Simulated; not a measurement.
# SiC (F-43m): a vacancy on Si

Aim: put a vacancy on Si into a supercell of SiC (F-43m) with 32 atoms, relax the atoms and find what it costs and how the neighbours respond, in several charge states.

All numbers below are computed with an electronic-structure code (DFT PBEsol, scalar-relativistic, plane waves, PAW).

4 further runs of the same task are left out: 4 set aside as unsound or not needed.

## (1) The structure to begin with

The cell holds 31 atoms (C16Si15): a = 7.546 Å, b = 7.546 Å, c = 7.546 Å, α = 109.47°, β = 109.47°, γ = 109.47°.

The coordinates of this cell stand in the input of its own run.

The host was relaxed before at PBEsol: a = 4.357 Å, b = 4.357 Å, c = 4.357 Å, α = 90.00°, β = 90.00°, γ = 90.00° (conventional cell), 10.337 Å³/atom.

Places, in fractions of the supercell: a vacancy on Si at (0.250, 0.500, 0.000). Its neighbours start displaced at random by about 0.03 Å.

## (2) Band edges of the host over the zone

Input file input.yaml:

```yaml
crystal:
  lattice:
    - [0.0, 2.1783973784, 2.1783973784]
    - [2.1783973784, 0.0, 2.1783973784]
    - [2.1783973784, 2.1783973784, 0.0]
  atoms:
    - { symbol: Si, position: [0.25, 0.25, 0.25] }
    - { symbol: C, position: [0.0, 0.0, 0.0] }
basis:
  ecutwfc: 420
  xc_grid: 2
kpoints:
  mp_grid: { grid: [10, 10, 10] }
  band_path: { path: [VBM, CBM], npoints: 2 }
hamiltonian:
  xc: pbesol
scf:
  occupations: { method: gaussian, width: 0.02 }
output:
  forces: true
  stress: true
  eigenvalues: true
```

Started as:

```sh
dft run input.yaml --threads 8 --pin off --max-ram 16384MiB --backend cpu --events-out ev --progress --plain --runs-dir out
```

Log, cut to the lines that bear on the results:

```text
Warning: RAYON_NUM_THREADS=8 ignored (pool sized by the plan → 8); use --threads N
[...]
Pseudopotentials: kind: paw
Pseudopotential: Si, paw, valence charge 4, recommended cutoff 420 eV (normal), Si.paw
Pseudopotential: C, paw, valence charge 4, recommended cutoff 420 eV (normal), C.paw
Functional definition: PBEsol
[...]
Crystal: 2 atoms, lattice volume = 20.675 Å³
Basis set: ecut = 420 eV, 411 PW (Γ), exchange–correlation on 48×48×48 points (8 copies of the dense FFT grid, shifted against one another)
Bands: 8, of which v1, the nominal top of the filled ones, is band 4 counted from 1 (3 counted from 0)
Symmetry: 24 space group operations
Space group: F-43m (ITA 216), of the structure as read, at distance tolerance 2.7e-5 Å
[...]
NSCF: frozen V_eff on 4 k-points
NSCF: frozen V_eff on 3 k-points
NSCF: frozen V_eff on 6 k-points
NSCF: frozen V_eff on 2 k-points
NSCF: frozen V_eff on 3 k-points
NSCF: frozen V_eff on 3 k-points
SCF converged after 6 iterations
Free energy (F): -868.706064 eV
[...]
E sigma→0 (E₀):  -868.706064 eV
Fermi energy:    10.050240 eV
[...]
--- Forces (eV/Å), atoms counted from 1 ---
  atom   1  Si    -0.00000000     0.00000000     0.00000000
  atom   2  C      0.00000000    -0.00000000    -0.00000000
[...]
--- Stress (GPa, compression-positive) ---
        0.005593       0.000000      -0.000000
        0.000000       0.005593       0.000000
        0.000000       0.000000       0.005593
  P = ⅓ Tr σ = 0.0056 GPa (0.056 kbar)
--- Band table (eV; the first three rows and the last of 47) ---
  k-point 0: bands = ["-5.9989", "9.4287", "9.4287", "9.4287", "15.6057", "16.6771", "16.6771", "16.6771"]
[...]
```

It took 0.65 s on 8 threads of INTEL XEON PLATINUM 8581C at 2.30GHz (Emerald Rapids), shared host; peak memory 0.35 GiB.

Read off: volume 10.337 Å³/atom, pressure 0.01 GPa, mesh gap 1.24 eV.

The search over the zone gives a gap of 1.24 eV.

## (3) Dielectric tensors of the host, without U

Input file input.yaml:

```yaml
crystal:
  lattice:
    - [0.0, 2.1783973784, 2.1783973784]
    - [2.1783973784, 0.0, 2.1783973784]
    - [2.1783973784, 2.1783973784, 0.0]
  atoms:
    - { symbol: Si, position: [0.25, 0.25, 0.25] }
    - { symbol: C, position: [0.0, 0.0, 0.0] }
basis:
  ecutwfc: 420
kpoints:
  mp_grid: { grid: [8, 8, 8] }
hamiltonian:
  xc: pbesol
scf:
  occupations: { method: fixed }
output: {}
phonons:
  method: dfpt
  dielectric: true
  rigid_motions: translations
```

Started as:

```sh
dft run input.yaml --threads 8 --pin off --max-ram 16384MiB --backend cpu --events-out ev --progress --plain --runs-dir out
```

Log:

```text
Warning: RAYON_NUM_THREADS=8 ignored (pool sized by the plan → 8); use --threads N
Engine: dft, x86_64-unknown-linux-gnu
[... 4 set-up lines as earlier in the session ...]
  exchange = pbesol_x
  correlation = pbesol_c
Crystal: 2 atoms, lattice volume = 20.675 Å³
Basis set: ecut = 420 eV, 411 PW (Γ), exchange–correlation on 48×48×48 points (8 copies of the dense FFT grid, shifted against one another)
Bands: 8, of which v1, the nominal top of the filled ones, is band 4 counted from 1 (3 counted from 0)
[... 1 set-up line as earlier in the session ...]
k-points: 95 of 512 (irreducible under 4 space group operations, time reversal used)
Non-local potential: Si, projectors of the file, l = 0: 2, l = 1: 2, l = 2: 2
Non-local potential: C, projectors of the file, l = 0: 2, l = 1: 2, l = 2: 1
PAW form: soft (Blöchl's): semilocal exchange-correlation on the pseudo side does not see the compensation charge
PAW frozen core: Si, regenerated for the run's functional, and the local potential with it (the file was generated under x = pbe(κ = 0.804, μ = 0.2195149727645171), c = pbe(β = 0.06672455060314922))
PAW frozen core: C, regenerated for the run's functional, and the local potential with it (the file was generated under x = pbe(κ = 0.804, μ = 0.2195149727645171), c = pbe(β = 0.06672455060314922))
PAW one-centre angular grid: Si, 110 points (default); XC on 64 Gauss nodes
PAW one-centre angular grid: C, 110 points (default); XC on 64 Gauss nodes
Initial density: superposition of atomic densities (neutral atoms: chi_scale 0, normalization atom), corrected by the library's trained network
Initial wavefunctions: pseudopotential atomic-orbital guess
Functional: x = pbesol(κ = 0.804, μ = 0.12345679012345678), c = pbesol(β = 0.046)
SCF iter   1: F=—  HF=-868.709626 eV  |F-HF|=—  |Δ(HF+E_count)|=         —  Δρ=8.13e-3  dr2=1.65e-2  ethr=1.77e-3  ⟨swp⟩=4.8  Hψ=5365  notcnv=0  defer=161
preconditioner: auto → none  [insulator: Δε(μ)=1.137 eV  Ē_g=13.955 eV  n_scr=0 (ndim 8)  ℏωp=23.1 eV  f_vac=0.000  ε∞_Penn≈3.7]
SCF iter   2: F=—  HF=-868.705100 eV  |F-HF|=—  |Δ(HF+E_count)|=   4.53e-3  Δρ=2.36e-3  dr2=9.46e-4  ethr=2.06e-4  ⟨swp⟩=2.5  Hψ=1849  notcnv=0  defer=180
SCF iter   3: F=—  HF=-868.704837 eV  |F-HF|=—  |Δ(HF+E_count)|=   2.63e-4  Δρ=7.31e-4  dr2=7.03e-5  ethr=1.18e-5  ⟨swp⟩=2.6  Hψ=1294  notcnv=0  defer=180
SCF iter   4: F=—  HF=-868.704840 eV  |F-HF|=—  |Δ(HF+E_count)|=   2.69e-6  Δρ=1.01e-4  dr2=9.01e-7  ethr=8.79e-7  ⟨swp⟩=2.0  Hψ=1140  notcnv=0
SCF iter   5: F=—  HF=-868.704842 eV  |F-HF|=—  |Δ(HF+E_count)|=   1.40e-6  Δρ=7.14e-6  dr2=8.01e-9  ethr=1.13e-8  ⟨swp⟩=2.2  Hψ=1084  notcnv=0
SCF iter   6: F=—  HF=-868.704842 eV  |F-HF|=—  |Δ(HF+E_count)|=   1.77e-9  Δρ=1.84e-6  dr2=4.00e-10  ethr=1.00e-10  ⟨swp⟩=1.6  Hψ=908  notcnv=0
SCF iter   7: F=-868.704842 eV  HF=-868.704842 eV  |F-HF|=2.27e-13  |Δ(HF+E_count)|=  7.19e-11  Δρ=4.10e-8  dr2=2.47e-13  ethr=1.25e-12  ⟨swp⟩=6.9  Hψ=4068  notcnv=0
SCF 1 converged in 7 iterations: F = -868.704842 eV  dr2 = 2.47e-13
NSCF: frozen V_eff on 10 k-points
DFPT response loops at Γ: preconditioner auto → none (the input reference at scf.mixing.eps_inf says where Resta's filter doesn't serve); β = 0.50; Broyden in place of MSR1
── the response to a field inside a basis, on 8×8×8 k-points: an SCF that follows is theirs, and a resumed run solves both again ──
Bands: 5, of which v1, the nominal top of the filled ones, is band 4 counted from 1 (3 counted from 0)
k-points: 60 of 512 (irreducible under 6 space group operations, time reversal used)
Initial density: handed on by an earlier stage of this run
Initial wavefunctions: pseudopotential atomic-orbital guess (no wavefunctions were taken with the density)
Eigensolver: Dense (60 Hₖ)
SCF iter   1: F=—  HF=-868.707543 eV  |F-HF|=—  |Δ(HF+E_count)|=         —  Δρ=3.74e-4  dr2=4.43e-6  ethr=1.00e-1
preconditioner: auto → none  [insulator: Δε(μ)=1.588 eV  Ē_g=10.622 eV  n_scr=0 (ndim 8)  ℏωp=23.1 eV  f_vac=0.000  ε∞_Penn≈5.7]
SCF iter   2: F=—  HF=-868.707546 eV  |F-HF|=—  |Δ(HF+E_count)|=   2.89e-6  Δρ=1.87e-4  dr2=1.02e-6  ethr=5.54e-8
SCF iter   3: F=-868.707547 eV  HF=-868.707547 eV  |F-HF|=5.68e-8  |Δ(HF+E_count)|=   1.09e-6  Δρ=2.01e-5  dr2=7.82e-8  ethr=1.28e-8
SCF 1 converged in 3 iterations: F = -868.707547 eV  dr2 = 7.82e-8
DFPT response loops at Γ: mixed as the last ones told, above
WARN: field response: ε∞ stands inside a basis, on 8×8×8 points; the force constants stand on the 8×8×8 k-mesh, whose period is 12.65 times the interband length at k = (0.0000, -0.5000, -0.5000), direct gap 4.453 eV, under 14: take them and everything formed from them as unconverged, and compare with a denser kpoints.mp_grid
SCF converged after 7 iterations
Free energy (F): -868.704842 eV
Harris-Foulkes:  -868.704842 eV  (|F-HF|=2.27e-13)
Internal energy: -868.704842 eV  (E = F + TS)
E sigma→0 (E₀):  -868.704842 eV
Fermi energy:    9.429774 eV
--- Per-component energies (eV) ---
  E_band       = 28.144999
  E_kinetic    = 135.305325
  E_local      = -103.751352  (includes V_loc(G=0)·N_el)
  E_nonlocal   = 51.987998
  E_hartree    = 31.533548
  E_xc         = -104.624374
  E_vxc        = -109.153860  (∫ρ·V_xc dr)
  E_paw        = -594.346099  (= ΣΔE_a)
  E_vpaw       = -9.310224  (= ΣTr[D̂ρ^β])
  E_aug_tail   = 0.000011  (compensation charges beyond the density's cutoff)
  E_ewald      = -284.862561
  E_core_change = 0.052661  (= ΣΔE_core)
  E_smearing   = -0.000000  (= −TS)
  E_closure    = 0.000000  (closes the sum)
  Σ components = -868.704842   (vs F -868.704842, Δ=0.00e0)
--- Band table (eV; the first three rows and the last of 95) ---
  k-point 0: bands = ["-5.9984", "9.4298", "9.4298", "9.4298", "15.6065", "16.6773", "16.6773", "16.6773"]
  k-point 1: bands = ["-5.6923", "7.9369", "9.2274", "9.2274", "15.8384", "17.0298", "17.0298", "17.2049"]
  k-point 2: bands = ["-4.7963", "5.1140", "8.8200", "8.8200", "15.3535", "17.2725", "17.2725", "18.7023"]
  k-point 94: bands = ["-0.6870", "2.3866", "4.3773", "4.6828", "14.5505", "18.7993", "18.8505", "19.0601"]
--- Phonons (Γ-DFPT): 2 representative perturbations + reference, on 95 of 512 k-points (Σ response iterations 6) ---
  k mesh reduced under 4 symmetry operations, with k and −k counted as one. Each operation leaves every solved perturbation unchanged. A smaller set is not considered because the run solves the response to a homogeneous field
  ASR residual: 1.062e-5 → 0.000e0 eV/Å²; symmetrization residual: 3.734e-7 eV/Å²
  ASR residual per site (eV/Å²): 1.79e-6 1.06e-5
  Γ frequencies (cm⁻¹): 0.00 0.00 0.00 786.62 786.62 786.62
  ε∞ (high-frequency dielectric tensor):
        7.057065     0.000000     0.000000
        0.000000     7.057065     0.000000
        0.000000     0.000000     7.057065
  ε⁰ (static dielectric tensor: ions relaxed, cell fixed):
       10.436085     0.000000     0.000000
        0.000000    10.436085     0.000000
        0.000000     0.000000    10.436085
  ε⁰ − ε∞ (ionic part):
        3.379020     0.000000     0.000000
        0.000000     3.379020     0.000000
        0.000000     0.000000     3.379020
  softest optical mode at Γ: 786.62 cm⁻¹; the repairs (sum rule, projections) moved no ω² at Γ by more than (0.54 cm⁻¹)²
  Born effective charges Z* (e; rows j = field, columns β = displacement):
    site 0:
         2.71860    0.00000    0.00000
         0.00000    2.71860    0.00000
         0.00000    0.00000    2.71860
    site 1:
        -2.71860   -0.00000   -0.00000
        -0.00000   -2.71860   -0.00000
        -0.00000   -0.00000   -2.71860
  Z* charge neutrality: 9.181e-4 e pre-enforcement
  solved inside a basis spanned on kpoints, on 8×8×8 k-points, its susceptibility summed on 12×12×12: ε∞ is read to err by 2.0e-2, Z* by 9.8e-3 e (field_mesh: kpoints solves on kpoints); Z* is corrected for what the basis lacks
  optical modes at Γ without the LO–TO term, one row a degenerate level:
      ω (cm⁻¹)  modes    IR ((D/Å)²/amu)
        786.62      3            60.8025
  optical modes at Γ + LO–TO along q̂ = [1.0000, 0.0000, 0.0000]:
      ω (cm⁻¹)  modes    IR ((D/Å)²/amu)
        786.62      2            40.5350
        956.58      1            20.2675
  optical modes at Γ + LO–TO along q̂ = [0.0000, 1.0000, 0.0000]:
      ω (cm⁻¹)  modes    IR ((D/Å)²/amu)
        786.62      2            40.5350
        956.58      1            20.2675
  optical modes at Γ + LO–TO along q̂ = [0.0000, 0.0000, 1.0000]:
      ω (cm⁻¹)  modes    IR ((D/Å)²/amu)
        786.62      2            40.5350
        956.58      1            20.2675
```

Run time: 2 s. Hardware: 8 threads of INTEL XEON PLATINUM 8581C at 2.30GHz (Emerald Rapids), shared host; peak memory 0.46 GiB.

ε∞ = 7.06 and ε0 = 10.44 (means of the diagonals); ε0 goes into the corrections for charged cells.

## (4) The perfect crystal in the supercell of 32 atoms

Input file input.yaml:

```yaml
crystal:
  lattice:
    - [4.3567947568, 4.3567947568, -4.3567947568]
    - [-4.3567947568, -4.3567947568, -4.3567947568]
    - [-4.3567947568, 4.3567947568, 4.3567947568]
  atoms:
    - { symbol: Si, position: [0.25, 0.5, 0.0] }
    - { symbol: Si, position: [0.5, 0.25, 0.0] }
    - { symbol: Si, position: [0.75, 0.0, 0.0] }
    - { symbol: Si, position: [0.75, 0.5, 0.5] }
    - { symbol: Si, position: [0.0, 0.5, 0.25] }
    - { symbol: Si, position: [0.25, 0.25, 0.25] }
    - { symbol: Si, position: [0.5, 0.0, 0.25] }
    - { symbol: Si, position: [0.75, 0.75, 0.25] }
    - { symbol: Si, position: [0.0, 0.75, 0.0] }
    - { symbol: Si, position: [0.5, 0.5, 0.75] }
    - { symbol: Si, position: [0.75, 0.25, 0.75] }
    - { symbol: Si, position: [0.0, 0.25, 0.5] }
    - { symbol: Si, position: [0.25, 0.0, 0.5] }
    - { symbol: Si, position: [0.5, 0.75, 0.5] }
    - { symbol: Si, position: [0.0, 0.0, 0.75] }
    - { symbol: Si, position: [0.25, 0.75, 0.75] }
    - { symbol: C, position: [0.25, 0.5, 0.25] }
    - { symbol: C, position: [0.5, 0.25, 0.25] }
    - { symbol: C, position: [0.75, 0.0, 0.25] }
    - { symbol: C, position: [0.75, 0.5, 0.75] }
    - { symbol: C, position: [0.0, 0.5, 0.5] }
    - { symbol: C, position: [0.25, 0.25, 0.5] }
    - { symbol: C, position: [0.5, 0.0, 0.5] }
    - { symbol: C, position: [0.75, 0.75, 0.5] }
    - { symbol: C, position: [0.0, 0.75, 0.25] }
    - { symbol: C, position: [0.5, 0.5, 0.0] }
    - { symbol: C, position: [0.75, 0.25, 0.0] }
    - { symbol: C, position: [0.0, 0.25, 0.75] }
    - { symbol: C, position: [0.25, 1.0, 0.75] }
    - { symbol: C, position: [0.5, 0.75, 0.75] }
    - { symbol: C, position: [0.0, 0.0, 0.0] }
    - { symbol: C, position: [0.25, 0.75, 0.0] }
basis:
  ecutwfc: 420
  xc_grid: 2
kpoints:
  mp_grid: { grid: [2, 2, 2], shift: [0.5, 0.5, 0.5] }
hamiltonian:
  xc: pbesol
scf:
  occupations: { method: gaussian, width: 0.02 }
output:
  forces: true
  stress: true
  eigenvalues: true
  write_density: true
  write_potential: true
  elf: true
  volumetric_format: npy
```

Started as:

```sh
dft run input.yaml --threads 8 --pin off --max-ram 16384MiB --backend cpu --events-out ev --progress --plain --runs-dir out
```

Log, cut to the lines that bear on the results:

```text
Warning: RAYON_NUM_THREADS=8 ignored (pool sized by the plan → 8); use --threads N
[...]
[... 4 set-up lines as earlier in the session ...]
[...]
Crystal: 32 atoms, lattice volume = 330.797 Å³
[...]
  atom   4  Si     0.00000000    -0.00000000    -0.00000000
  atom   5  Si     0.00000000     0.00000000    -0.00000000
  atom   6  Si     0.00000000     0.00000000    -0.00000000
  atom   7  Si     0.00000000    -0.00000000    -0.00000000
  atom   8  Si     0.00000000    -0.00000000    -0.00000000
[...]
--- Stress (GPa, compression-positive) ---
        0.018566       0.000000      -0.000000
        0.000000       0.018566       0.000000
        0.000000       0.000000       0.018566
  P = ⅓ Tr σ = 0.0186 GPa (0.186 kbar)
--- Band table (eV) ---
[...]
```

Run time: 0.96 s. Hardware: 8 threads of INTEL XEON PLATINUM 8581C at 2.30GHz (Emerald Rapids), shared host; peak memory 0.7 GiB.

This gives: volume 10.337 Å³/atom, pressure 0.02 GPa, mesh gap 2.58 eV.

## (5) Charge 0, atoms relaxed

Changes to input.yaml since step 4:

```diff
@@ -6,3 +6,2 @@
   atoms:
-    - { symbol: Si, position: [0.25, 0.5, 0.0] }
     - { symbol: Si, position: [0.5, 0.25, 0.0] }
@@ -22,3 +21,3 @@
     - { symbol: Si, position: [0.25, 0.75, 0.75] }
-    - { symbol: C, position: [0.25, 0.5, 0.25] }
+    - { symbol: C, position: [0.2520006611, 0.4909358409, 0.2507327244], spin: 0.5 }
     - { symbol: C, position: [0.5, 0.25, 0.25] }
@@ -31,5 +30,5 @@
     - { symbol: C, position: [0.0, 0.75, 0.25] }
-    - { symbol: C, position: [0.5, 0.5, 0.0] }
+    - { symbol: C, position: [0.4995485331, 0.4981576335, 0.0037711746], spin: 0.5 }
     - { symbol: C, position: [0.75, 0.25, 0.0] }
-    - { symbol: C, position: [0.0, 0.25, 0.75] }
+    - { symbol: C, position: [0.0062393945, 0.2550547188, 0.7543188664], spin: 0.5 }
     - { symbol: C, position: [0.25, 1.0, 0.75] }
@@ -37,3 +36,11 @@
     - { symbol: C, position: [0.0, 0.0, 0.0] }
-    - { symbol: C, position: [0.25, 0.75, 0.0] }
+    - { symbol: C, position: [0.2472025444, 0.7463988251, -0.0067520906], spin: 0.5 }
+  host:
+    lattice:
+      - [0.0, 2.1783973784, 2.1783973784]
+      - [2.1783973784, 0.0, 2.1783973784]
+      - [2.1783973784, 2.1783973784, 0.0]
+    atoms:
+      - { symbol: Si, position: [0.25, 0.25, 0.25] }
+      - { symbol: C, position: [0.0, 0.0, 0.0] }
 basis:
@@ -47,6 +54,11 @@
   occupations: { method: gaussian, width: 0.02 }
+  lower_state_search: "off"
 output:
   forces: true
-  stress: true
+  stress: false
   eigenvalues: true
+  populations: true
+  charged_corrections:
+    defect_position: [0.25, 0.5, 0.0]
+    epsilon: [[10.4361, 0.0, 0.0], [0.0, 10.4361, 0.0], [0.0, 0.0, 10.4361]]
   write_density: true
@@ -55 +67,7 @@
   volumetric_format: npy
+magnetization:
+  spin_polarized: true
+relax:
+  adjacent_minimum: "off"
+  f_tol: 0.03
+  max_steps: 40
```

Started as:

```sh
dft run input.yaml --threads 8 --pin off --max-ram 16384MiB --backend cpu --events-out ev --progress --plain --runs-dir out
```

Log, cut to the lines that bear on the results:

```text
Warning: RAYON_NUM_THREADS=8 ignored (pool sized by the plan → 8); use --threads N
[...]
[... 4 set-up lines as earlier in the session ...]
[...]
Crystal: 31 atoms, lattice volume = 330.797 Å³
[...]
relax step   2: F+E_penalty+E_count = -13269.41283377 eV  Δ(F+E_penalty+E_count) = -5.264e-1 eV  max|allowed force component| = 8.645e-1 eV/Å  Δτ_max = 0.1177 Å  (7 SCF iters, dr2 threshold 1.00e-4 eV, accepted)
SCF iter   1: F=—  HF=-13269.635948 eV  |F-HF|=—  |Δ(HF+E_count)|=         —  Δρ=5.83e-3 (↑4.00e-3 ↓5.83e-3)  dr2=2.71e-1  dr2_m=9.41e-3  M=2.000 μB ∫|m|=2.095 μB  β_m=0.30  ethr=1.49e-3  ⟨swp⟩=4.0  Hψ=1597  notcnv=0  defer=205
```

## (6) The log goes on: V_Si, charge +0, atoms relaxed at the host's cell

Output, continued, cut to the lines that bear on the results:

```text
[...]
spin=Collinear: Resta preconditioning applied to the charge; magnetization (m = ρ↑ − ρ↓) channel mixes plain (no charge-response kernel on spin).
SCF iter   2: F=—  HF=-13269.588762 eV  |F-HF|=—  |Δ(HF+E_count)|=   4.72e-2  Δρ=3.93e-3 (↑2.51e-3 ↓3.93e-3)  dr2=1.09e-1  dr2_m=4.78e-3  M=2.000 μB ∫|m|=2.095 μB  β_m=0.55  ethr=2.19e-4  ⟨swp⟩=1.6  Hψ=890  notcnv=0  defer=205
[...]
Absolute magnetization: 2.1001 μB (∫|ρ↑−ρ↓|, with the PAW one-centre terms)
Spin contamination: 0.0230 ħ² per cell (⟨S²⟩ above its minimum at these occupations)
[...]
Free energy (F): -13269.562655 eV
[...]
E sigma→0 (E₀):  -13269.560029 eV
Entropy (-TS):   -0.005252 eV (-0.169 meV/atom)
Fermi energy:    9.093152 eV
[...]
--- Forces (eV/Å), atoms counted from 1 ---
  atom   1  Si    -0.00883753    -0.00443081     0.00709707
  atom   2  Si     0.00416811     0.00290018     0.00018788
  atom   3  Si     0.00467449    -0.00609514     0.00069821
```

(Part 1 of 4 ends here.)
